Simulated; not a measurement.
**ZnSiAs2: short molecular dynamics at 800 K**

All numbers below come from DFT PBE, scalar-relativistic, plane waves, PAW. The runs took a 420 eV cutoff, a shifted (0.5, 0.5, 0.5 steps) 2×2×2 mesh and Fermi–Dirac smearing (0.069 eV). The mesh is coarse. No spin polarisation.

16 atoms, starting at 1.02 times the perfect crystal's volume (space group I-42d, the cell as given, not relaxed at this level); Langevin thermostat at 800 K (friction 0.05 fs⁻¹), fixed cell; 20 steps of 3 fs. The run is short and not equilibrated.

First frame:

```yaml
crystal:
  lattice:
    - [2.82205, -2.82205, -5.50556]
    - [2.82205, -2.82205, 5.50556]
    - [-5.64410, -5.64410, 0.00000]
  atoms:
    - { symbol: Zn, position: [0.50000, 0.50000, 0.50000] }
    - { symbol: Zn, position: [0.00000, 0.00000, 0.00000] }
    - { symbol: Zn, position: [0.00000, 0.50000, 0.25000] }
    - { symbol: Zn, position: [0.50000, 0.00000, 0.75000] }
    - { symbol: Si, position: [0.00000, 0.00000, 0.50000] }
    - { symbol: Si, position: [0.50000, 0.50000, 0.00000] }
    - { symbol: Si, position: [0.50000, 0.00000, 0.25000] }
    - { symbol: Si, position: [0.00000, 0.50000, 0.75000] }
    - { symbol: As, position: [0.86860, 0.11860, 0.25640] }
    - { symbol: As, position: [0.36860, 0.61860, 0.75640] }
    - { symbol: As, position: [0.36860, 0.11860, 0.49360] }
    - { symbol: As, position: [0.86860, 0.61860, 0.99360] }
    - { symbol: As, position: [0.38140, 0.13140, 0.00640] }
    - { symbol: As, position: [0.88140, 0.63140, 0.50640] }
    - { symbol: As, position: [0.38140, 0.63140, 0.24360] }
    - { symbol: As, position: [0.88140, 0.13140, 0.74360] }
```

```
Mean temperature over the second half                                                                                                                                                                                                                                                  : 783 K
Mean pressure over the second half (kinetic part included)                                                                                                                                                                                                                             : 2.3 GPa
Mean potential energy above the perfect crystal (as given, at volume ratio 1; besides heat the difference comes from the volume, 2 % larger, and the crystal's own forces of up to 0.12 eV/Å and pressure of 2.3 GPa; its own run had another smearing, without effect beside its gap) : 60 meV/atom
Mean-square drift of As from first to last step (mean shift of all atoms removed)                                                                                                                                                                                                      : 0.02 Å²
Mean-square drift of Si from first to last step (mean shift of all atoms removed)                                                                                                                                                                                                      : 0.02 Å²
Mean-square drift of Zn from first to last step (mean shift of all atoms removed)                                                                                                                                                                                                      : 0.03 Å²
```

Pair distribution functions g(r), second half of the run, up to half the cell's height:

| r (Å) | As-Si | As-Zn |
| --- | --- | --- |
| 2.05 | 0.0 | 0.0 |
| 2.15 | 0.2 | 0.0 |
| 2.25 | 3.1 | 0.8 |
| 2.35 | 13.2 | 5.5 |
| 2.45 | 7.1 | 7.0 |
| 2.55 | 1.1 | 7.4 |
| 2.65 | 0.0 | 1.0 |
| 2.75 | 0.0 | 0.3 |
| 2.85 | 0.0 | 0.7 |
| 2.95 | 0.0 | 0.0 |
| 3.05 | 0.0 | 0.0 |
| 3.15 | 0.0 | 0.0 |

Along the run (potential energy from its first value; pressure with the kinetic part):

| t (fs) | T (K) | ΔE_pot (meV/atom) | P (GPa) |
| --- | --- | --- | --- |
| 0.0 | 750 | 0.0 | 1.3 |
| 3.0 | 783 | 2.1 | 1.4 |
| 6.0 | 712 | 7.6 | 1.4 |
| 9.0 | 583 | 14.9 | 1.5 |
| 12.0 | 452 | 22.4 | 1.5 |
| 15.0 | 677 | 27.7 | 1.7 |
| 18.0 | 631 | 30.7 | 1.7 |
| 21.0 | 588 | 33.9 | 1.8 |
| 24.0 | 489 | 37.9 | 1.8 |
| 27.0 | 511 | 42.1 | 1.9 |
| 30.0 | 752 | 46.5 | 2.1 |
| 33.0 | 1032 | 52.7 | 2.3 |
| 36.0 | 915 | 58.5 | 2.3 |
| 39.0 | 871 | 62.6 | 2.4 |
| 42.0 | 809 | 67.0 | 2.4 |
| 45.0 | 710 | 70.7 | 2.4 |
| 48.0 | 687 | 71.9 | 2.3 |
| 51.0 | 646 | 71.0 | 2.2 |
| 54.0 | 690 | 70.5 | 2.2 |
| 57.0 | 660 | 69.9 | 2.2 |
| 60.0 | 840 | 69.4 | 2.3 |

Cost: 1 run of about 12 core-minutes (earlier runs that led there not counted), on Arm Neoverse N1 (shared hosts).